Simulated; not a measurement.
Crystal: MoSe2.

```xyz
3
Lattice="1.6601 0.9584 6.8598 -1.6601 0.9584 6.8598 0.0000 -1.9169 6.8598" Properties=species:S:1:pos:R:3 pbc="T T T"
Mo    0.0000    0.0000   13.7215
Se    0.0000    0.0000    5.2079
Se    0.0000    0.0000    8.5167
```

Measurements of this composition are mostly on another form, of space group No. 194.

Base run:

* Program: an electronic-structure code
* Functional: r2SCAN
* Potentials or basis: all-electron LAPW, scalar-relativistic
* Cutoff: 263 eV (chosen from the basis error)
* Basis error allowed: 0.002 eV/atom
* k mesh: 9 × 9 × 9
* Occupations: fermi-dirac, width 0.05 eV
* Spin: no spin polarisation

Its results: band gap on the k mesh 1.25 eV, indirect (least direct gap 1.52 eV); pressure 0.0 GPa; largest force 0.022 eV/Å.

Question: The run is repeated on the same cell with these changes: functional from r2SCAN to PBE. What comes out?

Answer: Band gap on the k mesh 1.18 eV, indirect (least direct gap 1.43 eV); pressure 1.4 GPa; largest force 0.219 eV/Å.

A k mesh can miss the band edges.

Wall-clock times with 3 atoms in the input: PBE band structure, 42 s; r2SCAN band structure, 45 s. They ran on 2 threads of Intel Xeon 6975P-C (Granite Rapids). Each time covers all that its run computed. The hosts were shared, so the times are rough. The program was a development build.
